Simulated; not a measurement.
CdTe:

```
Te Cd
1.0
     4.63327    0.00000    0.00000
    -2.31663    4.01253    0.00000
     0.00000    0.00000    7.60243
Te Cd
2 2
Direct
  0.66667 0.33333 0.87464
  0.33333 0.66667 0.37464
  0.66667 0.33333 0.50036
  0.33333 0.66667 0.00036
```

Measurements of this composition are mostly on another form, of space group No. 216.

Base run:

```yaml
Program: an electronic-structure code
Functional: PBE
Potentials_or_basis: all-electron LAPW, scalar-relativistic
Cutoff: 226 eV (chosen from the basis error)
Basis_error_allowed: 0.002 eV/atom
k_mesh: 7 × 7 × 4
Occupations: fermi-dirac, width 0.05 eV
Spin: no spin polarisation
```

Its results: band gap on the k mesh 0.69 eV, direct; pressure 1.0 GPa.

Problem. The run is repeated on the same cell with these changes: functional from PBE to PBEsol. What comes out?

Solution. Band gap on the k mesh 0.59 eV, direct; pressure -1.3 GPa.

PBEsol binds more tightly than PBE, so the same cell stands under less pressure.

Caveats: spin-orbit coupling is left out, which moves the levels of the heavy elements.

Wall time of the runs with 4 atoms in the input: PBEsol band structure, 49 s; PBE band structure, 50 s. They ran on 2 threads of Arm Neoverse V1. This isn't a like-for-like benchmark. The hosts were shared, so the times are rough. The program was a development build.
